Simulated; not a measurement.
**LaAl₂Ge₂**

Computed with an electronic-structure code (plane waves, PAW, 500 eV cutoff): r²SCAN, scalar-relativistic, no spin polarisation, 8×8×4 k-mesh, Gaussian smearing of 0.05 eV; PAW files: the program's generated set soft_2.

```
La Al Ge
1.0
     4.27690    0.00000    0.00000
    -2.13845    3.70390    0.00000
     0.00000    0.00000    7.08588
La Al Ge
1 2 2
Direct
  0.00000 0.00000 0.00000
  0.33333 0.66667 0.63516
  0.66667 0.33333 0.36484
  0.33333 0.66667 0.27274
  0.66667 0.33333 0.72726
```

The chain of runs began from a cell as deposited in COD, expanded in volume.

Problem. Which orbitals carry the states at the Fermi level, and how many states are there?

Solution. Within 0.1 eV of it: La 5d 45 %, Ge 4p 16 %, Al 3p 15 % (shares among the projected shells). The density of states at the Fermi level is about 1.9 states/eV per cell, averaged over 0.3 eV.

Density of states (tetrahedra, averaged over 0.3 eV; states/eV per cell of 5 atoms; energy in eV from the Fermi level):

| E (eV) | DOS |
| --- | --- |
| -6.70 | 0.2 |
| -6.40 | 1.7 |
| -6.10 | 1.9 |
| -5.80 | 2.1 |
| -5.50 | 1.9 |
| -5.20 | 1.8 |
| -4.90 | 1.6 |
| -4.60 | 1.4 |
| -4.30 | 1.1 |
| -4.00 | 1.2 |
| -3.70 | 1.9 |
| -3.40 | 3.7 |
| -3.10 | 3.5 |
| -2.80 | 2.7 |
| -2.50 | 3.0 |
| -2.20 | 3.4 |
| -1.90 | 3.2 |
| -1.60 | 2.3 |
| -1.30 | 0.9 |
| -1.00 | 0.4 |
| -0.70 | 0.7 |
| -0.40 | 1.1 |
| -0.10 | 1.6 |
| 0.20 | 2.2 |
| 0.50 | 1.8 |
| 0.80 | 3.5 |
| 1.10 | 3.5 |
| 1.40 | 5.2 |
| 1.70 | 11.1 |
| 2.00 | 21.1 |
| 2.30 | 11.9 |
| 2.60 | 6.1 |
| 2.90 | 4.9 |
| 3.20 | 5.1 |
| 3.50 | 3.8 |
| 3.80 | 4.1 |
| 4.10 | 4.4 |

The calculation's cell holds 45 valence electrons, an odd number. Without magnetic order each band takes two, so one stays part-filled and the crystal must be a metal. (Only strong correlation, outside this picture, could make a Mott insulator of it.)

No spin–orbit coupling, a notable omission for heavy elements. Spin polarisation wasn't tried.

Timing: the r2SCAN single point behind this (5 atoms in its input) took 35 s on 4 threads of Arm Neoverse V1, with a peak memory of 0.89 GiB. The command was `dft run input.yaml --threads 4 --pin off --max-ram 8192MiB --backend cpu --events-out ev --progress --plain --runs-dir out`. The host was shared, and the program was a development build.
